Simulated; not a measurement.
An input and the part of its output that reports the observables at the nuclei.

The start is a computed structure from the Materials Project (it need not be an observed phase).

```yaml
crystal:
  lattice:
    - [6.799758, 0.0, 0.0]
    - [0.0, 6.799758, 0.0]
    - [0.0, 0.0, 5.576939]
  atoms:
    - { symbol: Fe, position: [0.0, 0.5, 0.272218], spin: 5.0 }
    - { symbol: Fe, position: [0.5, 0.0, 0.727782], spin: 5.0 }
    - { symbol: W, position: [0.0, 0.0, 0.0] }
    - { symbol: W, position: [0.5, 0.5, 0.0] }
    - { symbol: Cl, position: [0.0, 0.5, 0.674368] }
    - { symbol: Cl, position: [0.5, 0.0, 0.325632] }
    - { symbol: O, position: [0.216333, 0.0, 0.810215] }
    - { symbol: O, position: [0.5, 0.283667, 0.810215] }
    - { symbol: O, position: [0.0, 0.216333, 0.189785] }
    - { symbol: O, position: [0.0, 0.783667, 0.189785] }
    - { symbol: O, position: [0.283667, 0.5, 0.189785] }
    - { symbol: O, position: [0.5, 0.716333, 0.810215] }
    - { symbol: O, position: [0.783667, 0.0, 0.810215] }
    - { symbol: O, position: [0.716333, 0.5, 0.189785] }
magnetization:
  spin_polarized: true
kpoints:
  mp_grid: { grid: [3, 3, 4] }
scf:
  occupations: { method: fermi_dirac, width: 0.02 }
hamiltonian:
  xc: pbe
  pseudopotentials: { kind: paw }
output:
  forces: true
  stress: true
  populations: true
  efg:
    quadrupole_moments_barn: { Fe: 0.16, Cl: -0.08112, O: -0.02558 }
    contact_densities: true
relax:
  f_tol: 0.02
  max_steps: 60
```

The quadrupole moment typed for Fe is that of the 14.4 keV Mössbauer state of ⁵⁷Fe; the ground state has I = 1/2 and no quadrupole moment.

```sh
dft run input.yaml --threads 4 --pin off --max-ram 8192MiB --backend cpu --events-out ev --progress --plain --runs-dir out
```

The run relaxes the ions first, and the block belongs to the relaxed positions.

Of the output, the block on the nuclei alone is shown; the set-up, the SCF iterations, energies, forces and stress are cut. One atom of each set with nearly equal values is shown.

```
--- PAW observables at the nuclei: V_zz in 10²¹ V/m², potentials from the cell's mean, atoms counted from 1 ---
  atom   1  Fe V_zz =    +2.108209   η = 0.0000   by run symmetry: allowed   C_q = +8.1562 MHz
            electrostatic potential = -3197.652836 V   contact ρ = 100566.848550 e/Å³   contact ρ_s (e/Å³): all electrons -4.052614, valence +5.635535
  atom   3  W  V_zz =    +8.521439   η = 0.0000   by run symmetry: allowed
            electrostatic potential = -14796.732484 V   contact ρ = 8822165.768557 e/Å³   contact ρ_s (e/Å³): all electrons +5.757625, valence +5.805603
  atom   5  Cl V_zz =   +10.423477   η = 0.0000   by run symmetry: allowed   C_q = -20.4454 MHz
            electrostatic potential = -1774.475693 V   contact ρ = 24095.925564 e/Å³   contact ρ_s (e/Å³): all electrons +0.462547, valence +0.538805
  atom   7  O  V_zz =    +4.309391   η = 0.3243   by run symmetry: allowed   C_q = -2.6655 MHz
            electrostatic potential = -619.323101 V   contact ρ = 2158.280863 e/Å³   contact ρ_s (e/Å³): all electrons +0.904522, valence +1.060781
```

The relaxation (5 steps) took 35 s of wall time (2.2 min of CPU time) and 1 GiB at its peak, on 4 threads of Arm Neoverse V1 (aarch64; 8 cores open to the job, memory cap 8.0 GiB, no GPU), a shared host with a load of 0.3 a core.

Runs of this kind can end above the lowest electronic state. Without spin–orbit coupling the gradients at and beside W can be off by some per cent, at some sites by more. With these PAW files V_zz is typically within 2 to 3 % of all-electron values, but misses above 10 % occur on Fe. All moments are parallel here, as the start or the cell imposes; many such compounds order antiparallel, where fields and spin densities carried over to other atoms largely cancel. The magnetic order is the one that the run reached from its start moments, not necessarily the measured one; the program found signs of a lower order.
